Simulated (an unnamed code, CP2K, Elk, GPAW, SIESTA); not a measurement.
# Cost and result for the bulk modulus of InPd

```cif
data_structure
_symmetry_space_group_name_H-M 'Pm-3m'
_symmetry_Int_Tables_number 221
_cell_length_a 3.2719
_cell_length_b 3.2719
_cell_length_c 3.2719
_cell_angle_alpha 90.000
_cell_angle_beta 90.000
_cell_angle_gamma 90.000
_cell_volume 35.03
loop_
_atom_site_label
_atom_site_type_symbol
_atom_site_symmetry_multiplicity
_atom_site_Wyckoff_symbol
_atom_site_fract_x
_atom_site_fract_y
_atom_site_fract_z
_atom_site_occupancy
In1 In 1 a 0.00000 0.00000 0.00000 1
Pd1 Pd 1 b 0.50000 0.50000 0.50000 1
```

The cell comes from a database or a generator and needn't be the stable form of this composition.

| rung | level | program and potentials | cutoff (eV) | k mesh | smearing | core time | chip | bulk modulus (GPa) | notes |
| --- | --- | --- | --- | --- | --- | --- | --- | --- | --- |
| GGA | PBE | unnamed code, unnamed-code PAW (earlier soft set) | 420 | 8 × 8 × 8 | fermi-dirac 0.05 | 7.5 s | Intel Xeon | (a) | - |
| LDA | LDA | GPAW, the program's PAW data sets (release 1.2.1) made for this functional | 600 | 8 × 8 × 8 | fermi-dirac 0.05 | - | Arm Neoverse V1 | (b) | - |
| GGA | PBEsol | GPAW, PAW data sets generated for this functional | 600 | 8 × 8 × 8 | fermi-dirac 0.05 | - | Arm Neoverse V1 | 138.6 | - |
| GGA | PBEsol | Elk, all-electron APW+lo, large basis | - | 8 × 8 × 8 | fermi-dirac 0.05 | - | Arm Neoverse V2 | 138.6 | - |
| GGA | PBEsol | CP2K, POTENTIAL_UZH In GTH-PBE-q13, Pd GTH-PBE-q18; TZVP-MOLOPT-PBE-GTH basis | - | 8 × 8 × 8 | fermi-dirac 0.05 | - | Arm Neoverse V2 | 137.3 | atomic basis; potentials made for PBE |
| GGA | PBE | SIESTA, files PseudoDojo sr-pbe-0.4.1-standard, DZP (energy shift 0.003 Ry; two zetas on semicore shells) | - | 8 × 8 × 8 | fermi-dirac 0.05 | - | Intel Xeon 6975P-C Granite Rapids | 120.5 | atomic basis |
| LDA | LDA | SIESTA, files PseudoDojo sr-lda-0.4.1-standard, DZP (energy shift 0.003 Ry; two zetas on semicore shells) | - | 8 × 8 × 8 | fermi-dirac 0.05 | - | Arm Neoverse V2 | 160.2 | atomic basis |
| meta-GGA | r2SCAN | CP2K, POTENTIAL_UZH In GTH-SCAN-q13, Pd GTH-SCAN-q18; TZVP-MOLOPT-SCAN-GTH basis | - | 8 × 8 × 8 | fermi-dirac 0.1 | - | Intel Xeon Platinum 8488C Sapphire Rapids | 125.5 | atomic basis |

Times are single runs on shared hosts, so they are rough; meshes, cutoffs and the tasks' sizes weigh on the time. Task: equation of state. All rows: no spin polarisation. Smearing widths are in eV. For a metal such meshes aren't converged. Meshes are those of the run's cell of 2 atoms unless a note names another. Runs on faulty files, with rough fits or with known faults for this quantity aren't shown. No row holds spin-orbit coupling.

Estimate the values left out from the other rows.

(a) 114.6 GPa; (b) 155.6 GPa.
